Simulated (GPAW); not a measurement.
# Hf (Im-3m) in GPAW: notebook, part 2 of 2

GPAW 26.7.0.

## (3) Equation of state, revPBE+D3(BJ)

Contents of run.py:

```python
from ase.calculators.mixing import SumCalculator
from ase.eos import EquationOfState
from ase.io import Trajectory, read
from ase.units import GPa
from dftd3.ase import DFTD3
from gpaw import GPAW, PW

atoms = read('POSCAR')

traj = Trajectory('eos.traj', 'w')
volumes, energies = [], []
for x in [0.94, 0.96, 0.98, 1.0, 1.02, 1.04, 1.06]:
    a = atoms.copy()
    a.set_cell(atoms.cell * x**(1 / 3), scale_atoms=True)
    calc = GPAW(mode=PW(600),
                xc='revPBE',
                kpts={'size': (10, 10, 10), 'gamma': True},
                occupations={'name': 'fermi-dirac', 'width': 0.05},
                nbands=14,
                convergence={'density': 1e-05, 'energy': 1e-05},
                maxiter=150,
                txt=f'eos-{x:.2f}.txt')
    a.calc = SumCalculator([calc, DFTD3(method='revpbe', damping='d3bj')])
    energies.append(a.get_potential_energy())
    volumes.append(a.get_volume())
    p = -a.get_stress()[:3].mean() / GPa
    calc.write(f'eos-{x:.2f}.gpw')
    traj.write(a)
    print(f'{x:.2f} {volumes[-1]:10.4f} A^3 {energies[-1]:14.6f} eV {p:9.3f} GPa', flush=True)

v0, e0, B = EquationOfState(volumes, energies, eos='birchmurnaghan').fit()
print(f'V0 = {v0:.4f} A^3, E0 = {e0:.6f} eV, B0 = {B / GPa:.2f} GPa')
```

Contents of POSCAR:

```
Hf
1.0
   -1.8050000000      1.8050000000      1.8050000000
    1.8050000000     -1.8050000000      1.8050000000
    1.8050000000      1.8050000000     -1.8050000000
Hf
1
Direct
    0.0000000000      0.0000000000      0.0000000000
```

Potentials or basis: the program's PAW data sets (release 1.2.1) made for this functional, pw.

Run with:

```bash
$ OMP_NUM_THREADS=1 python run.py
```

The run converged. Its results:

```yaml
Equilibrium_volume: "21.61 Å³/atom (rough: see the caveat)"
Bulk_modulus: 110 GPa (rough)
```

Energy against volume, from the lowest point:
```tsv
volume (Å³/atom)	energy (meV/atom)
22.112	0.00
22.582	10.10
23.052	25.89
23.523	46.83
23.993	72.42
24.464	102.20
24.934	135.80
```

Caveat: the minimum lies near or beyond the end of the volumes run. Spin-orbit coupling is left out, which matters for the levels of Hf.

## (4) Equation of state, PBE

run.py: that of step 3 with these lines changed.

```diff
@@ -1,2 +1,3 @@
-from ase.calculators.mixing import SumCalculator
+import spglib
+from ase import Atoms
 from ase.eos import EquationOfState
@@ -4,6 +5,8 @@
 from ase.units import GPa
-from dftd3.ase import DFTD3
 from gpaw import GPAW, PW
 
-atoms = read('POSCAR')
+atoms = read('Hf.cif')
+cell, positions, numbers = spglib.find_primitive(
+    (atoms.cell[:], atoms.get_scaled_positions(), atoms.numbers), symprec=1e-4)
+atoms = Atoms(numbers, cell=cell, scaled_positions=positions, pbc=True)
 
@@ -15,3 +18,3 @@
     calc = GPAW(mode=PW(600),
-                xc='revPBE',
+                xc='PBE',
                 kpts={'size': (10, 10, 10), 'gamma': True},
@@ -22,4 +25,4 @@
                 txt=f'eos-{x:.2f}.txt')
-    a.calc = SumCalculator([calc, DFTD3(method='revpbe', damping='d3bj')])
-    energies.append(a.get_potential_energy())
+    a.calc = calc
+    energies.append(a.get_potential_energy(force_consistent=True))
     volumes.append(a.get_volume())
```

Contents of Hf.cif:

```cif
data_Hf
_cell_length_a 3.61000000
_cell_length_b 3.61000000
_cell_length_c 3.61000000
_cell_angle_alpha 90.00000000
_cell_angle_beta 90.00000000
_cell_angle_gamma 90.00000000
_space_group_name_H-M_alt 'Im-3m'
_space_group_name_Hall '-I 4 2 3'
_space_group_IT_number 229
loop_
_space_group_symop_operation_xyz
'x,y,z'
'-x,-y,-z'
'-y,x,z'
'y,-x,-z'
'-x,-y,z'
'x,y,-z'
'y,-x,z'
'-y,x,-z'
'x,-y,-z'
'-x,y,z'
'-y,-x,-z'
'y,x,z'
'-x,y,-z'
'x,-y,z'
'y,x,-z'
'-y,-x,z'
'z,x,y'
'-z,-x,-y'
'z,-y,x'
'-z,y,-x'
'z,-x,-y'
'-z,x,y'
'z,y,-x'
'-z,-y,x'
'-z,x,-y'
'z,-x,y'
'-z,-y,-x'
'z,y,x'
'-z,-x,y'
'z,x,-y'
'-z,y,x'
'z,-y,-x'
'y,z,x'
'-y,-z,-x'
'x,z,-y'
'-x,-z,y'
'-y,z,-x'
'y,-z,x'
'-x,z,y'
'x,-z,-y'
'-y,-z,x'
'y,z,-x'
'-x,-z,-y'
'x,z,y'
'y,-z,-x'
'-y,z,x'
'x,-z,y'
'-x,z,-y'
'x+1/2,y+1/2,z+1/2'
'-x+1/2,-y+1/2,-z+1/2'
'-y+1/2,x+1/2,z+1/2'
'y+1/2,-x+1/2,-z+1/2'
'-x+1/2,-y+1/2,z+1/2'
'x+1/2,y+1/2,-z+1/2'
'y+1/2,-x+1/2,z+1/2'
'-y+1/2,x+1/2,-z+1/2'
'x+1/2,-y+1/2,-z+1/2'
'-x+1/2,y+1/2,z+1/2'
'-y+1/2,-x+1/2,-z+1/2'
'y+1/2,x+1/2,z+1/2'
'-x+1/2,y+1/2,-z+1/2'
'x+1/2,-y+1/2,z+1/2'
'y+1/2,x+1/2,-z+1/2'
'-y+1/2,-x+1/2,z+1/2'
'z+1/2,x+1/2,y+1/2'
'-z+1/2,-x+1/2,-y+1/2'
'z+1/2,-y+1/2,x+1/2'
'-z+1/2,y+1/2,-x+1/2'
'z+1/2,-x+1/2,-y+1/2'
'-z+1/2,x+1/2,y+1/2'
'z+1/2,y+1/2,-x+1/2'
'-z+1/2,-y+1/2,x+1/2'
'-z+1/2,x+1/2,-y+1/2'
'z+1/2,-x+1/2,y+1/2'
'-z+1/2,-y+1/2,-x+1/2'
'z+1/2,y+1/2,x+1/2'
'-z+1/2,-x+1/2,y+1/2'
'z+1/2,x+1/2,-y+1/2'
'-z+1/2,y+1/2,x+1/2'
'z+1/2,-y+1/2,-x+1/2'
'y+1/2,z+1/2,x+1/2'
'-y+1/2,-z+1/2,-x+1/2'
'x+1/2,z+1/2,-y+1/2'
'-x+1/2,-z+1/2,y+1/2'
'-y+1/2,z+1/2,-x+1/2'
'y+1/2,-z+1/2,x+1/2'
'-x+1/2,z+1/2,y+1/2'
'x+1/2,-z+1/2,-y+1/2'
'-y+1/2,-z+1/2,x+1/2'
'y+1/2,z+1/2,-x+1/2'
'-x+1/2,-z+1/2,-y+1/2'
'x+1/2,z+1/2,y+1/2'
'y+1/2,-z+1/2,-x+1/2'
'-y+1/2,z+1/2,x+1/2'
'x+1/2,-z+1/2,y+1/2'
'-x+1/2,z+1/2,-y+1/2'
loop_
_atom_site_label
_atom_site_type_symbol
_atom_site_symmetry_multiplicity
_atom_site_Wyckoff_symbol
_atom_site_fract_x
_atom_site_fract_y
_atom_site_fract_z
_atom_site_occupancy
Hf1 Hf 2 a 0.0000000000 0.0000000000 0.0000000000 1
```

Potentials or basis: GPAW PAW data sets (gpaw-data 1.2.1), pw.

Run with:

```bash
$ OMP_NUM_THREADS=1 python run.py
```

It converged, with:

- Equilibrium volume: 22.41 Å³/atom
- Bulk modulus: 104 GPa
- Pressure derivative of the bulk modulus: 3.7

Energy against volume, from the lowest point:
| volume (Å³/atom) | energy (meV/atom) |
| --- | --- |
| 22.112 | 0.86 |
| 22.582 | 0.00 |
| 23.052 | 5.30 |
| 23.523 | 16.21 |
| 23.993 | 32.19 |
| 24.464 | 52.78 |
| 24.934 | 77.52 |

Spin-orbit coupling is left out, which matters for the levels of Hf.

## (5) Band structure, PBE

Contents of run.py:

```python
from ase.dft.bandgap import bandgap
from ase.io import write
from ase.spacegroup import crystal
from ase.units import GPa
from gpaw import GPAW, PW, setup_paths

setup_paths.insert(0, '.')

# Hf 2a
atoms = crystal(['Hf'],
                basis=[[0.0, 0.0, 0.0]],
                spacegroup=229, setting=1,  # Im-3m
                cellpar=[3.61, 3.61, 3.61, 90.0, 90.0, 90.0],
                primitive_cell=True)

calc = GPAW(mode=PW(600),
            xc='PBE',
            kpts={'size': (10, 10, 10), 'gamma': True},
            occupations={'name': 'fermi-dirac', 'width': 0.05},
            nbands=14,
            convergence={'density': 1e-05, 'energy': 1e-05},
            maxiter=150,
            txt='gpaw.txt')
atoms.calc = calc
energy = atoms.get_potential_energy()
forces = atoms.get_forces()
stress = atoms.get_stress()
calc.write('gs.gpw')
write('result.traj', atoms)
print(f'Energy: {energy:.6f} eV')
print('Forces (eV/A):')
print(forces.round(4))
print('Stress (GPa):', (stress / GPa).round(3))
print('Fermi level:', round(calc.get_fermi_level(), 4), 'eV')
print(f'Gap: {bandgap(calc)[0]:.4f} eV, direct: {bandgap(calc, direct=True)[0]:.4f} eV')

path = atoms.cell.bandpath('GHNGPH,PN', npoints=60, eps=1e-4)
bs_calc = calc.fixed_density(kpts=path, symmetry='off', nbands=22,
                             convergence={'bands': 'CBM+6.0', 'eigenstates': 1e-6}, txt='bands.txt')
bs = bs_calc.band_structure()
bs.write('bs.json')
print(f'Gap on the path: {bandgap(bs_calc)[0]:.4f} eV')
```

Potentials or basis: PAW data sets generated in the run's folder for this functional, pw.

Run with:

```bash
$ gpaw-setup -f PBE Hf
$ OMP_NUM_THREADS=1 python run.py
```

The run converged. Its results:

```
Free energy             : -7.3251 eV
Pressure                : -4.6 GPa
Band gap along the path : none (metal or under the smearing width)
```

Levels at the corners of the path, in eV from the Fermi level:
| point | band 4 | band 5 | band 6 | band 7 | band 8 | band 9 |
| --- | --- | --- | --- | --- | --- | --- |
| Γ | -30.07 | -6.84 | 1.49 | 1.49 | 1.49 | 4.11 |
| H | -30.55 | -2.36 | -2.36 | 6.39 | 6.39 | 6.39 |
| N | -30.07 | -3.20 | -0.41 | 0.86 | 3.92 | 4.86 |
| Γ | -30.07 | -6.84 | 1.49 | 1.49 | 1.49 | 4.11 |
| P | -30.41 | -0.64 | -0.64 | -0.64 | 5.00 | 5.00 |
| H | -30.55 | -2.36 | -2.36 | 6.39 | 6.39 | 6.39 |
| P | -30.41 | -0.64 | -0.64 | -0.64 | 5.00 | 5.00 |
| N | -30.07 | -3.20 | -0.41 | 0.86 | 3.92 | 4.86 |

Caveat: spin-orbit coupling is left out, which moves the levels of the heavy elements.

## (6) Summary

```csv
task,level,potentials or basis,band path,band points,data set,pressure (GPa)
band structure,LDA,"JTH PAW 2.0, LDA, pw","GHNGPH,PN",60,Hf jth,-13.5
equation of state,revPBE+D3(BJ),"the program's PAW data sets (release 1.2.1) made for this functional, pw",-,-,-,-
equation of state,PBE,"GPAW PAW data sets (gpaw-data 1.2.1), pw",-,-,-,-
band structure,PBE,"PAW data sets generated in the run's folder for this functional, pw","GHNGPH,PN",60,-,-4.6
```

Alike in all rows: no spin polarisation; cell as given; k mesh 10 × 10 × 10; cutoff (eV) 600; smearing fermi-dirac 0.05 eV.

Caveats: spin-orbit coupling is left out, which moves the levels of the heavy elements (some runs); the program truncates these outside data sets (some runs); the minimum lies near or beyond the end of the volumes run (some runs).

Total energies depend on the potentials used, so only differences within one code and one set of settings carry meaning.
